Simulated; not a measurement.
# Cr (P6_3/mmc): reference runs

Reference runs on Cr: the cell as given and a disturbed copy.

Program: an electronic-structure code. These are calculated values, not measurements. Logs are shortened: lines on timing, memory, paths and dates and some standing lists are left out, and cuts for length are marked.

**1. The structure**

Symmetry: P6_3/mmc, No. 194, hexagonal system. The conventional cell has a = 2.714 Å, b = 2.714 Å, c = 4.410 Å, α = 90.00°, β = 90.00°, γ = 120.00°. Around Cr (site symmetry -6m2) lie 12 Cr at 2.71 Å.

This isn't the form of Cr at room conditions, which is bcc.

**2. Single point, PBEsol, collinear spin, ferromagnetic start**

Contents of input.yaml:

```yaml
crystal:
  lattice:
    - [2.714, 0.0, 0.0]
    - [-1.357, 2.3503929459, 0.0]
    - [0.0, 0.0, 4.41]
  atoms:
    - { symbol: Cr, position: [0.6666666667, 0.3333333333, 0.75], spin: 3.0 }
    - { symbol: Cr, position: [0.3333333333, 0.6666666667, 0.25], spin: 3.0 }
kpoints:
  mp_grid: { grid: [11, 11, 6] }
scf:
  occupations: { method: fermi_dirac, width: 0.05 }
hamiltonian:
  xc: pbesol
  pseudopotentials: { kind: all_electron, lapw: { basis_error: 0.001 } }
magnetization:
  spin_polarized: true
output:
  forces: true
  stress: true
  eigenvalues: true
  populations: true
```

Potentials or basis: all-electron LAPW, scalar-relativistic.

Command:

```
$ dft run input.yaml --threads 2 --pin off --max-ram 6144MiB --backend cpu --events-out ev --progress --plain --runs-dir out
```

The log of the run:

```text
Warning: RAYON_NUM_THREADS=2 ignored (pool sized by the plan → 2); use --threads N
Cr: projections on atomic orbitals take those of the free atom 1s2 2s2 2p6 3s2 3p6 3d5 4s1, of charge +0.00 (hamiltonian.pseudopotentials.projection_atoms)
LAPW: plane waves up to 8.176 Å⁻¹, error target 1.0e-3 eV per atom; small_component_spin mean_spin; Cr in spheres of 1.353 Å, 14 of its electrons in bands, Dirac shells [] (how accurate: hamiltonian.pseudopotentials.lapw.basis_error, Limitations)
Engine: dft, x86_64-unknown-linux-gnu
Pseudopotentials: kind: all_electron
Pseudopotential: Cr, LAPW, valence charge 14, lapw/all_electron/scalar/gaussian/Cr, Koelling and Harmon's equation, gaussian nucleus
Functional definition: PBEsol
  exchange = pbesol_x
  correlation = pbesol_c
Crystal: 2 atoms, lattice volume = 28.131 Å³
Basis set: ecut = 254.67849223297054 eV, 263 PW (Γ), exchange–correlation at level 2
Bands: 21, of which v1, the nominal top of the filled ones, is band 14 counted from 1 (13 counted from 0)
Symmetry: 24 space group operations
Space group: P63/mmc (ITA 194), of the structure as read, at distance tolerance 3.0e-5 Å
Magnetic group: BNS 194.263 (UNI 1493), of the structure as read, at distance tolerance 3.0e-5 Å
k-points: 64 of 726
Non-local potential: Cr, projectors of the file, none
Initial density: superposition of atomic densities (chi_scale 0.1, normalization cell)
Starting moments: Σ|m| = 6 μB on 2 of 2 sites
Initial wavefunctions: plane waves of lowest kinetic energy (no species holds an atomic orbital)
Functional: x = pbesol(κ = 0.804, μ = 0.12345679012345678), c = pbesol(β = 0.046)
iter 1 solved again at ethr=1.19e-3 eV; its pass at ethr=1.00e-1 eV (dr2=3.34e-1 eV) is discarded
SCF iter   1: F=—  HF=-57132.084665 eV  |F-HF|=—  |Δ(HF+E_count)|=         —  Δρ=8.00e-2 (↑8.00e-2 ↓6.33e-2)  dr2=3.36e-1  dr2_m=1.20e0  M=2.466 μB ∫|m|=2.466 μB  β_m=0.30  ethr=1.19e-3  ⟨swp⟩=2.5  Hψ=17910  notcnv=0
Mixer restart at iter 1: flushing history
preconditioner: auto → none  [metal: Δε(μ)=0.022 eV  Ē_g=5.416 eV  σ=0.050 eV  W_gap=0.11  n_scr=8 (ndim 8)  ℏωp=24.3 eV  f_vac=0.000  D(μ)=3.37/eV (n_scr^D=42)  sad-step TF]
SCF iter   2: F=—  HF=-57132.105184 eV  |F-HF|=—  |Δ(HF+E_count)|=   2.05e-2  Δρ=4.41e-2 (↑4.41e-2 ↓3.79e-2)  dr2=6.97e-2  dr2_m=4.10e-1  M=2.840 μB ∫|m|=2.840 μB  β_m=0.43  ethr=1.19e-3  ⟨swp⟩=2.9  Hψ=8852  notcnv=0
SCF iter   3: F=—  HF=-57132.754639 eV  |F-HF|=—  |Δ(HF+E_count)|=   6.49e-1  Δρ=2.91e-2 (↑2.91e-2 ↓2.40e-2)  dr2=4.30e-2  dr2_m=1.67e-1  M=2.368 μB ∫|m|=2.368 μB  β_m=0.54  ethr=2.49e-4  ⟨swp⟩=3.0  Hψ=9035  notcnv=0
iter 4 solved again at ethr=1.80e-6 eV; its pass at ethr=1.54e-4 eV (dr2=5.05e-4 eV) is discarded
SCF iter   4: F=—  HF=-57132.933055 eV  |F-HF|=—  |Δ(HF+E_count)|=   1.78e-1  Δρ=2.69e-3 (↑2.69e-3 ↓2.65e-3)  dr2=5.04e-4  dr2_m=1.69e-3  M=1.882 μB ∫|m|=1.884 μB  β_m=0.77  ethr=1.80e-6  ⟨swp⟩=2.5  Hψ=14245  notcnv=0
SCF iter   5: F=—  HF=-57132.942281 eV  |F-HF|=—  |Δ(HF+E_count)|=         —  Δρ=8.42e-4 (↑5.75e-4 ↓8.42e-4)  dr2=1.48e-4  dr2_m=5.69e-5  M=1.692 μB ∫|m|=1.694 μB  β_m=0.89  ethr=1.80e-6  ⟨swp⟩=3.0  Hψ=8454  notcnv=0
the basis was enlarged: its passes take 830.4 KiB over the memory plan, 2 of 2 planned eigensolver slots
SCF iter   6: F=—  HF=-57132.949040 eV  |F-HF|=—  |Δ(HF+E_count)|=   6.76e-3  Δρ=2.99e-4 (↑2.99e-4 ↓2.91e-4)  dr2=8.93e-6  dr2_m=1.94e-5  M=1.640 μB ∫|m|=1.640 μB  β_m=0.94  ethr=5.27e-7  ⟨swp⟩=3.0  Hψ=8461  notcnv=0
SCF iter   7: F=—  HF=-57132.949166 eV  |F-HF|=—  |Δ(HF+E_count)|=   1.26e-4  Δρ=2.68e-5 (↑2.68e-5 ↓2.23e-5)  dr2=1.11e-7  dr2_m=1.16e-7  M=1.647 μB ∫|m|=1.648 μB  β_m=0.96  ethr=3.19e-8  ⟨swp⟩=2.9  Hψ=8141  notcnv=0
SCF iter   8: F=—  HF=-57132.949167 eV  |F-HF|=—  |Δ(HF+E_count)|=   9.82e-7  Δρ=4.77e-6 (↑4.77e-6 ↓3.95e-6)  dr2=4.83e-9  dr2_m=3.73e-9  M=1.649 μB ∫|m|=1.649 μB  β_m=0.98  ethr=3.97e-10  ⟨swp⟩=3.0  Hψ=8358  notcnv=0
SCF iter   9: F=-57132.949167 eV  HF=-57132.949167 eV  |F-HF|=1.14e-8  |Δ(HF+E_count)|=   4.64e-8  Δρ=1.90e-6 (↑1.44e-6 ↓1.90e-6)  dr2=2.58e-9  dr2_m=1.14e-10  M=1.649 μB ∫|m|=1.649 μB  ethr=1.72e-11  ⟨swp⟩=3.0  Hψ=8470  notcnv=0
SCF 1 converged in 9 iterations: F = -57132.949167 eV  dr2 = 2.58e-9
Symmetry: 12 space group operations
k-points: 64 of 726 (time reversal used)
Initial density: read from a saved state, or passed on in memory by an earlier SCF of this step, an earlier step, the calling program or the single point that the run made first
Starting moments: Σ|m| = 6 μB on 2 of 2 sites; this step starts from the density that it was given
Initial wavefunctions: those read from a saved state, or passed on in memory by an earlier step or the calling program
iter 1 solved again at ethr=9.22e-12 eV; its pass at ethr=3.57e-6 eV (dr2=2.58e-9 eV) is discarded
SCF iter   1: F=—  HF=-57132.949167 eV  |F-HF|=—  |Δ(HF+E_count)|=         —  Δρ=1.90e-6 (↑1.44e-6 ↓1.90e-6)  dr2=2.58e-9  dr2_m=1.14e-10  M=1.649 μB ∫|m|=1.649 μB  ethr=9.22e-12  ⟨swp⟩=3.7  Hψ=14034  notcnv=0
the basis was enlarged: its passes take 830.4 KiB over the memory plan, 2 of 2 planned eigensolver slots
preconditioner: auto → none  [metal: Δε(μ)=0.004 eV  Ē_g=4.799 eV  σ=0.050 eV  W_gap=0.02  n_scr=8 (ndim 8)  ℏωp=24.3 eV  f_vac=0.000  D(μ)=4.14/eV (n_scr^D=66)]
SCF iter   2: F=—  HF=-57133.197303 eV  |F-HF|=—  |Δ(HF+E_count)|=   2.48e-1  Δρ=3.55e-2 (↑3.55e-2 ↓2.18e-2)  dr2=2.84e0  dr2_m=2.34e-2  M=1.701 μB ∫|m|=2.094 μB  ethr=3.57e-6  ⟨swp⟩=3.6  Hψ=9817  notcnv=0  defer=8
SCF iter   3: F=—  HF=-57132.943689 eV  |F-HF|=—  |Δ(HF+E_count)|=   2.54e-1  Δρ=3.43e-3 (↑3.43e-3 ↓1.82e-3)  dr2=2.91e-2  dr2_m=1.84e-4  M=1.909 μB ∫|m|=1.941 μB  ethr=3.57e-6  ⟨swp⟩=3.0  Hψ=9263  notcnv=0
an SCF along what the orbitals of the run's state read of its open shells (or to have them read: on a GPU, or by another smearing), with 12 of the crystal's symmetry operations given up, reached no lower state that the run goes on to. This is no proof of a minimum
SCF converged after 9 iterations
Magnetization: 1.6486 μB (14.8243 up, 13.1757 down)
Absolute magnetization: 1.6494 μB (∫|ρ↑−ρ↓|)
Spin contamination: 0.0038 ħ² per cell (⟨S²⟩ above its minimum at these occupations)
Per-site moments (μB) at R_I (Å): [(0.7938909946214512, 1.3525245021155226), (0.7938909946214512, 1.3525245021155226)]
Free energy (F): -57132.949167 eV
Harris-Foulkes:  -57132.949167 eV  (|F-HF|=1.14e-8)
Internal energy: -57132.914553 eV  (E = F + TS)
E sigma→0 (E₀):  -57132.931860 eV
Entropy (-TS):   -0.034614 eV (-17.307 meV/atom)
Fermi energy:    15.537313 eV
--- Per-component energies (eV) ---
  E_band       = -382.328926
  E_kinetic    = 57774.669083
  E_xc         = -2593.132227
  E_electrostatic = -112314.451409  (all electrons and nuclei)
  E_smearing   = -0.034614  (= −TS)
  E_closure    = 0.000000  (closes the sum)
  E_atoms      = -57113.980463  (free atoms, spherical and without spin; not in F)
  Σ components = -57132.949167   (vs F -57132.949167, Δ=0.00e0)
  Basis errors (estimates in eV, not in F): energy 1.7e-4 per atom: plane waves 1.4e-4 (7.0e-5 summed), levels above the bands 1.5e-71, relativity 6.4e-9, radial functions 3.2e-5, core shells 5.9e-9; eigenvalues (radial functions only) 7.0e-7; not estimated: angular momenta, meshes, grids; target (lapw.basis_error) 1.0e-3; muffin-tin radii Cr 1.353 Å
--- Forces (eV/Å), atoms counted from 1 ---
  atom   1  Cr     0.00000000     0.00000000     0.00000000
  atom   2  Cr    -0.00000000    -0.00000000     0.00000000
  max |Σ_I F_I| component: 4.63e-18 eV/Å
--- Stress (GPa, compression-positive) ---
      -33.721667       0.000000       0.000000
        0.000000     -33.721667       0.000000
        0.000000       0.000000     -29.000004
  P = ⅓ Tr σ = -32.1478 GPa (-321.478 kbar)
--- Band table (eV; the first three rows and the last of 128) ---
  k-point 0 ↑: bands = ["-56.1143", "-56.0242", "-27.7037", "-27.3485", "-27.3485", "-27.2810", "-27.2810", "-27.2082", "8.3524", "11.9553", "14.8994", "14.8994", "14.9420", "15.2708", "15.2708", "15.7236", "15.7236", "15.9075", "16.9729", "16.9729", "22.8323"]
  k-point 1 ↑: bands = ["-56.1083", "-56.0303", "-27.6712", "-27.3440", "-27.3440", "-27.2855", "-27.2855", "-27.2422", "8.5967", "11.8431", "14.8352", "14.8352", "14.8514", "15.1867", "15.1867", "15.3376", "15.9026", "15.9026", "16.9579", "16.9579", "23.9119"]
  k-point 2 ↑: bands = ["-56.0919", "-56.0468", "-27.5821", "-27.3344", "-27.3317", "-27.3317", "-27.2979", "-27.2979", "9.2940", "11.3149", "14.5830", "14.6289", "14.7806", "14.7806", "15.0028", "15.0028", "16.2682", "16.2682", "16.8618", "16.8618", "26.3458"]
  k-point 63 ↓: bands = ["-55.2368", "-55.2368", "-26.9057", "-26.9057", "-26.7787", "-26.7787", "-26.5844", "-26.5844", "13.6317", "13.6317", "14.2968", "14.2968", "14.8167", "14.8167", "16.4308", "16.4308", "17.7737", "17.7737", "21.7540", "21.7540", "24.1027"]
--- Löwdin populations: 2 sites ---
  site symbol       q [e]    m [muB]
     0     Cr     23.9188     0.8173
     1     Cr     23.9188     0.8173
  spilling = 0.003383 (of n_electrons = 48.000000)
```

Wall time 10 s (2 threads of AMD EPYC 9R45 (Zen 5), shared host); peak memory 0.64 GiB.

Results:

- Free energy: -57132.9492 eV
- Pressure: -32.1 GPa
- Band gap on the k mesh: none (metal or under the smearing width)
- Net moment: 1.65 μB per cell
- Absolute moment: 1.65 μB per cell
- Site moments: Cr +0.79 μB

Stress tensor (GPa, compression positive):
```
-33.72   0.00   0.00
  0.00 -33.72   0.00
  0.00   0.00 -29.00
```

Levels at points of the mesh, in eV from the Fermi level:
Spin up:
```tsv
k point	band 12	band 13	band 14	band 15	band 16	band 17	band 18	band 19
(0.00, 0.00, 0.00)	-0.64	-0.60	-0.27	-0.27	0.19	0.19	0.37	1.44
(0.00, 0.00, -0.50)	-1.10	-0.70	-0.70	-0.70	-0.70	1.09	1.09	1.09
```
Spin down:
| k point | band 11 | band 12 | band 13 | band 14 | band 15 | band 16 |
| --- | --- | --- | --- | --- | --- | --- |
| (0.00, 0.00, 0.00) | -0.01 | 0.05 | 0.05 | 0.44 | 0.44 | 0.65 |
| (0.00, 0.00, -0.50) | -0.58 | -0.58 | 0.00 | 0.00 | 0.00 | 0.00 |

Caveat: the pressure on the cell as given is tens of GPa.

**3. Single point, PBEsol, collinear spin, ferromagnetic start (atoms moved at random, drawn with an rms of 0.05 Å)**

input.yaml, as its differences from that of step 2:

```diff
@@ -6,4 +6,4 @@
   atoms:
-    - { symbol: Cr, position: [0.6666666667, 0.3333333333, 0.75], spin: 3.0 }
-    - { symbol: Cr, position: [0.3333333333, 0.6666666667, 0.25], spin: 3.0 }
+    - { symbol: Cr, position: [0.677919, 0.334011, 0.744099], spin: 3.0 }
+    - { symbol: Cr, position: [0.330266, 0.660154, 0.254631], spin: 3.0 }
 kpoints:
```

Potentials or basis: all-electron LAPW, scalar-relativistic.

Command:

```
$ dft run input.yaml --threads 2 --pin off --max-ram 6144MiB --backend cpu --events-out ev --progress --plain --runs-dir out
```

The log of the run:

```text
Warning: RAYON_NUM_THREADS=2 ignored (pool sized by the plan → 2); use --threads N
Cr: projections on atomic orbitals take those of the free atom 1s2 2s2 2p6 3s2 3p6 3d5 4s1, of charge +0.00 (hamiltonian.pseudopotentials.projection_atoms)
LAPW: plane waves up to 8.337 Å⁻¹, error target 1.0e-3 eV per atom; small_component_spin mean_spin; Cr in spheres of 1.324 Å, 14 of its electrons in bands, Dirac shells [] (how accurate: hamiltonian.pseudopotentials.lapw.basis_error, Limitations)
[... 6 set-up lines as earlier in the session ...]
Crystal: 2 atoms, lattice volume = 28.131 Å³
[... 62 lines left out ...]
  atom   1  Cr     0.03432588     0.01994669     0.11902300
  atom   2  Cr    -0.03432588    -0.01994669    -0.11902300
  max |Σ_I F_I| component: 0.00e0 eV/Å
--- Stress (GPa, compression-positive) ---
      -32.845063       0.472185       0.044056
        0.472185     -33.393677       0.025555
        0.044056       0.025555     -29.021078
  P = ⅓ Tr σ = -31.7533 GPa (-317.533 kbar)
--- Band table (eV; the first three rows and the last of 728) ---
  k-point 0 ↑: bands = ["-56.1293", "-56.0378", "-27.7212", "-27.3657", "-27.3606", "-27.3031", "-27.2862", "-27.2221", "8.3455", "11.9415", "14.8686", "14.8976", "14.9168", "15.2282", "15.2615", "15.6782", "15.7619", "15.9173", "16.8981", "17.0190", "22.8085"]
  k-point 1 ↑: bands = ["-56.1234", "-56.0438", "-27.6890", "-27.3617", "-27.3559", "-27.3071", "-27.2910", "-27.2557", "8.5896", "11.8304", "14.8056", "14.8186", "14.8292", "15.1473", "15.1831", "15.3566", "15.8540", "15.9331", "16.8956", "16.9919", "23.8887"]
  k-point 2 ↑: bands = ["-56.1076", "-56.0598", "-27.6014", "-27.3508", "-27.3490", "-27.3405", "-27.3180", "-27.3038", "9.2862", "11.3057", "14.4741", "14.7175", "14.7633", "14.7645", "14.9676", "15.0026", "16.2237", "16.2830", "16.8288", "16.8696", "26.3179"]
  k-point 363 ↓: bands = ["-55.2319", "-55.2028", "-26.9009", "-26.8412", "-26.7075", "-26.6549", "-26.5708", "-26.5538", "12.4932", "13.1937", "13.6725", "14.4130", "15.4570", "15.7714", "15.9206", "17.4986", "17.7621", "17.8725", "18.5101", "21.3843", "24.2292"]
--- Löwdin populations: 2 sites ---
  site symbol       q [e]    m [muB]
     0     Cr     23.9188     0.8637
     1     Cr     23.9188     0.8637
  spilling = 0.003382 (of n_electrons = 48.000000)
```

Run time: 76 s. Hardware: 2 threads of AMD EPYC 9R45 (Zen 5), shared host; peak memory 1.9 GiB.

What came out:

```
Free energy            : -57132.9468 eV
Pressure               : -31.8 GPa
Largest force          : 0.125 eV/Å
Band gap on the k mesh : none (metal or under the smearing width)
Net moment             : 1.74 μB per cell
Absolute moment        : 1.74 μB per cell
Site moments           : Cr +0.83 μB
```

Forces on the atoms (eV/Å):
```
Cr   0.034  0.020  0.119
Cr  -0.034 -0.020 -0.119
```

Stress tensor (GPa, compression positive):
```
-32.85   0.47   0.04
  0.47 -33.39   0.03
  0.04   0.03 -29.02
```

Caveat: the cell as given lies far from equilibrium.
